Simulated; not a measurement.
**Computed properties of NaScO2 (R-3m)**

All numbers come from a PAW code. The values are computed, spin-unpolarised, and not measurements.

A 4-atom cell of NaScO2 started from a crystallographic database, relaxed with r2SCAN. Space group R-3m (No. 166), trigonal; a = 3.157 Å, c = 16.185 Å in the conventional setting, 11.64 Å³ an atom. Na is surrounded by 6 O at 2.42 Å; Sc is surrounded by 6 O at 2.13 Å; O is surrounded by 3 Sc at 2.13 Å and 3 Na at 2.42 Å.

```
Na Sc O
1.0
     1.57831    0.91123    5.39498
    -1.57831    0.91123    5.39498
     0.00000   -1.82247    5.39498
Na Sc O
1 1 2
Direct
  0.50000 0.50000 0.50000
  0.00000 0.00000 0.00000
  0.26516 0.26516 0.26516
  0.73484 0.73484 0.73484
```

Band edges at fixed r2SCAN geometry:

| level | k mesh | gap (eV) | kind | edges | least direct gap (eV) | rough cost |
| --- | --- | --- | --- | --- | --- | --- |
| LDA | 10×10×10 | 3.94 | indirect | Γ → F | 4.61 | 7 core-seconds |
| PBE | 10×10×10 | 4.07 | indirect | Γ → F | 4.73 | 8 core-seconds |
| r2SCAN | 10×10×10 | 4.59 | indirect | Γ → F | 5.26 | 13 core-seconds |
| HSE06 | 6×6×6 | 5.83 | indirect | Γ → F | 6.55 | 4 core-minutes |
| PBE0 | 6×6×6 | 6.59 | indirect | Γ → F | 7.32 | 4 core-minutes |
| G0W0@PBE (138 empty bands, 120 eV, 6×6×6) | 6×6×6 | 6.37 | – | Γ → F (mesh) | – | 16 core-minutes |

PBE: smearing of 0.02 eV; the others have fixed occupations.
Wave cutoffs: 420 eV, 500 eV (r2SCAN).
The G0W0 gap is PBE's gap over the path plus the quasiparticle shift read on the mesh. No extrapolation in bands, cutoff or mesh was made for G0W0.
Costs come from shared machines and give only the order; PBE's includes the band path.

The HSE06 gap is indirect, 5.83 eV (Γ to F), below the direct gap of 6.55 eV at F. With r2SCAN, at Γ the top three valence levels group as 2+1 from the top, spread over 272 meV.

Set against the finite-basis gap of 6.37 eV from G0W0@PBE (138 empty bands, 120 eV, 6×6×6), the closest functional is PBE0, which differs by +0.22 eV, at about 17 times r2SCAN's cost; G0W0 itself took about 70 times r2SCAN's cost. The others: HSE06 -0.54, r2SCAN -1.78, PBE -2.30, LDA -2.43 eV. The yardstick's own error is a tenth of an eV or more. r2SCAN covers 30 % of the step from PBE to HSE06, while HSE06 needs about 18 times r2SCAN's cost (on a coarser mesh). Among these functionals the gap stays indirect.

On the PBEsol cell (a = 3.145 Å, c = 16.209 Å), with PBEsol: The zone-centre optical frequencies run from 165 to 528 cm⁻¹, none imaginary (the rest of the zone wasn't tested). With the long-range field the highest mode reaches 641 cm⁻¹. The clamped-ion dielectric constant comes out as 4.21 along x and y, 3.15 along z. With the ions relaxed, ε⁰ is 19.9 along x and y, 7.9 along z. Born charges, averaged over directions: Na +1.11, Sc +3.49, O -2.30 e.

The splittings at Γ are without spin-orbit coupling, which regroups them where it is of like size or larger.
